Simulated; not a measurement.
Input and command of a calculation (plane waves; scalar-relativistic PAW potentials unless the input names others):

```yaml
crystal:
  lattice:
    - [0.0, 2.8905577535, -2.9158992878]
    - [-3.9723905816, 0.0, 0.0]
    - [0.0, 8.849219784, 8.9237013634]
  atoms:
    - { symbol: Ba, position: [0.9879234262, 0.0, 0.9023995175] }
    - { symbol: Ba, position: [0.9882707077, 0.0, 0.2489950948] }
    - { symbol: Ba, position: [0.988097067, 0.0, 0.5756973061] }
    - { symbol: Ti, position: [0.4721456607, 0.5, 0.0909395225] }
    - { symbol: Ti, position: [0.4719720199, 0.5, 0.4176417339] }
    - { symbol: Ti, position: [0.4717983791, 0.5, 0.7443439452] }
    - { symbol: O, position: [0.5126723229, 1.0, 0.077701671] }
    - { symbol: O, position: [0.5124986821, 1.0, 0.4044038823] }
    - { symbol: O, position: [0.5123250414, 1.0, 0.7311060937] }
    - { symbol: O, position: [0.0235890246, 0.5, 0.0796212513] }
    - { symbol: O, position: [0.0234153838, 0.5, 0.4063234626] }
    - { symbol: O, position: [0.023241743, 0.5, 0.733025674] }
    - { symbol: O, position: [0.5067117713, 0.5, 0.2374859327] }
    - { symbol: O, position: [0.5065381305, 0.5, 0.5641881441] }
    - { symbol: O, position: [0.5063644898, 0.5, 0.8908903554] }
basis:
  ecutwfc: 420
kpoints:
  mp_grid: { grid: [1, 1, 1] }
hamiltonian:
  xc: pbe
scf:
  occupations: { method: gaussian, width: 0.05 }
  max_iter: 50
output:
  forces: true
  eigenvalues: true
  stress: true
```

```bash
dft run input.yaml --threads 2 --pin off --max-ram 5120MiB --backend cpu --events-out ev --progress --plain --runs-dir out
```

Abridged log:
```
Basis set: ecut = 420 eV, 3995 PW (Γ), exchange–correlation on 60×54×180 points (8 copies of the dense FFT grid, shifted against one another)
Bands: 75, of which v1, the nominal top of the filled ones, is band 60 counted from 1 (59 counted from 0)
Symmetry: 2 space group operations
k-points: 1
SCF iter   1: F=—  HF=-30460.411559 eV  |F-HF|=—  |Δ(HF+E_count)|=         —  Δρ=4.17e-2  dr2=3.24e0  ethr=1.77e-3  ⟨swp⟩=5.0  Hψ=299  notcnv=0
SCF iter   2: F=—  HF=-30459.838516 eV  |F-HF|=—  |Δ(HF+E_count)|=   5.73e-1  Δρ=1.85e-2  dr2=6.96e-1  ethr=1.77e-3  ⟨swp⟩=2.0  Hψ=121  notcnv=0  defer=5
SCF iter   3: F=—  HF=-30459.721881 eV  |F-HF|=—  |Δ(HF+E_count)|=   1.17e-1  Δρ=5.44e-3  dr2=7.41e-2  ethr=5.80e-4  ⟨swp⟩=2.0  Hψ=87  notcnv=0  defer=6
SCF iter   4: F=—  HF=-30459.717310 eV  |F-HF|=—  |Δ(HF+E_count)|=   4.57e-3  Δρ=1.30e-3  dr2=2.96e-3  ethr=6.17e-5  ⟨swp⟩=2.0  Hψ=105  notcnv=0
automatic band count: iteration 4 solves 69 bands in place of 75: the levels show a gap, and the empty bands left out lie too high to hold charge; the band table lists the bands solved (type scf.n_extra_bands for more)
SCF iter   5: F=—  HF=-30459.717427 eV  |F-HF|=—  |Δ(HF+E_count)|=   1.17e-4  Δρ=3.98e-4  dr2=3.10e-4  ethr=2.46e-6  ⟨swp⟩=2.0  Hψ=139  notcnv=0
SCF iter   6: F=—  HF=-30459.717406 eV  |F-HF|=—  |Δ(HF+E_count)|=   2.12e-5  Δρ=9.74e-5  dr2=1.98e-5  ethr=2.58e-7  ⟨swp⟩=2.0  Hψ=122  notcnv=0
SCF iter   7: F=—  HF=-30459.715220 eV  |F-HF|=—  |Δ(HF+E_count)|=   2.19e-3  Δρ=4.45e-5  dr2=3.06e-6  ethr=1.65e-8  ⟨swp⟩=3.0  Hψ=127  notcnv=0
SCF iter   8: F=—  HF=-30459.715220 eV  |F-HF|=—  |Δ(HF+E_count)|=   7.08e-7  Δρ=1.30e-5  dr2=2.88e-7  ethr=2.55e-9  ⟨swp⟩=2.0  Hψ=123  notcnv=0
SCF iter   9: F=-30459.715220 eV  HF=-30459.715220 eV  |F-HF|=1.15e-8  |Δ(HF+E_count)|=   8.58e-8  Δρ=4.49e-6  dr2=3.56e-8  ethr=8.33e-11  ⟨swp⟩=9.0  Hψ=347  notcnv=0
SCF 1 converged in 9 iterations: F = -30459.715220 eV  dr2 = 3.56e-8
SCF converged after 9 iterations
Free energy (F): -30459.715220 eV
Harris-Foulkes:  -30459.715220 eV  (|F-HF|=1.15e-8)
Internal energy: -30459.715220 eV  (E = F + TS)
E sigma→0 (E₀):  -30459.715220 eV
Fermi energy:    10.522587 eV
--- Forces (eV/Å), atoms counted from 1 ---
  atom   1  Ba     0.00000000     0.32812256     1.07809844
  atom   2  Ba     0.00000000     0.26788059     0.95635629
  atom   3  Ba     0.00000000     0.41519887     1.11516093
  atom   4  Ti     0.00000000    -1.26652279    13.26290102
  atom   5  Ti     0.00000000    -1.62821429    12.54060052
  atom   6  Ti     0.00000000    -1.33165776    12.44981764
  atom   7  O      0.00000000     1.21459414    -6.22381898
  atom   8  O      0.00000000     1.32939587    -6.01550613
  atom   9  O      0.00000000     1.39926935    -5.86265741
  atom  10  O      0.00000000     1.76427473    -5.23040082
  atom  11  O      0.00000000     1.67544849    -4.97295445
  atom  12  O      0.00000000     1.61377985    -4.72434508
  atom  13  O      0.00000000    -1.96805577    -2.76687634
  atom  14  O      0.00000000    -1.80054971    -2.66702818
  atom  15  O      0.00000000    -2.01327609    -2.93890894
--- Stress (GPa, compression-positive) ---
       36.911663       0.000000       0.000000
        0.000000       2.133791     -29.910179
        0.000000     -29.910178       7.882193
  P = ⅓ Tr σ = 15.6425 GPa (156.425 kbar)
```

Task: Find the fault.

Result: The fault is one k-point for a small cell (kpoints.mp_grid.grid: [7, 7, 3] → [1, 1, 1], the first being the value of the sound run). Setting it back cures it. The run converged all the same, with an energy at zero smearing 1.3 eV/atom above the reference's, pressure 15.64 GPa, largest force 13.323 eV/Å, gap on the mesh 2.12 eV, so convergence alone doesn't show that an input is right. A reference run from the same start on usual settings converged with pressure -1.61 GPa, largest force 0.610 eV/Å, gap on the mesh 2.26 eV.

The run took 3.3 s on 2 threads of Intel(R) Xeon(R) Processor @ 2.50GHz (Skylake/Cascade Lake) (shared host), peak memory 0.39 GiB.